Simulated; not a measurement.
Simulated. Plane-wave DFT: an element X is put into a periodic supercell of the crystal below and the atoms relax. X is one of the candidates, and is told by the neutral defect's formation energy over the elements (uncorrected), its moments where the run had spin, and its relaxed neighbours, eight at most.

```
cell
1.0
    -1.8996    1.8996    4.8489
     1.8996   -1.8996    4.8489
     1.8996    1.8996   -4.8489
Ti O
2 4
Direct
  0.0000 0.0000 0.0000
  0.7500 0.2500 0.5000
  0.9565 0.4565 0.5000
  0.2065 0.2065 0.0000
  0.5435 0.0435 0.5000
  0.7935 0.7935 0.0000
```

- host atoms in supercell: 30
- functional: PBE
- wave cutoff: 420 eV
- k mesh: 2, 2, 2
- k shift: 0.5, 0.5, 0.5 mesh steps
- gaussian smearing: 0.02 eV
- start displacement: 0 angstrom
- electrons started on: no chosen atoms
- candidate elements: Mg, S, Se, Zr, Nb, Hf
- found formation energy: -0.697 eV
- found largest move from host sites: 0.116 angstrom

```tsv
supercell vector	supercell times a (host cell vectors)	supercell times b (host cell vectors)	supercell times c (host cell vectors)
A	-1	0	-2
B	0	-2	-1
C	-1	1	1
```

| change element | change kind | change place a (host cell vectors) | change place b (host cell vectors) | change place c (host cell vectors) |
| --- | --- | --- | --- | --- |
| X | on Ti | -1 | -1 | -1 |

| found neighbour element | found neighbour distance (angstrom) |
| --- | --- |
| O | 2.034 |
| O | 2.034 |
| O | 2.034 |
| O | 2.034 |
| O | 2.118 |
| O | 2.118 |

Question: Which element is X?

Answer: Zr.

Caveats: the atoms kept the symmetry of the start, so a distorted state could lie lower; the supercell is small.

Timing: 4 timed runs behind this (inputs of 6 to 30 atoms) took 2.2 to 27 s of wall time each, on 8 threads of Arm Neoverse V2. Of these: PBE single point (30 atoms), 2.2 s; PBE cell relaxation (6 atoms), 9.9 s; PBE relaxation (30 atoms), 27 s. Launch command: `dft run input.yaml --threads 8 --pin off --max-ram 16384MiB --backend cpu --events-out ev --progress --plain --runs-dir out`. Each time covers all that its run computed. The machines were shared with other jobs. The program was a development build.
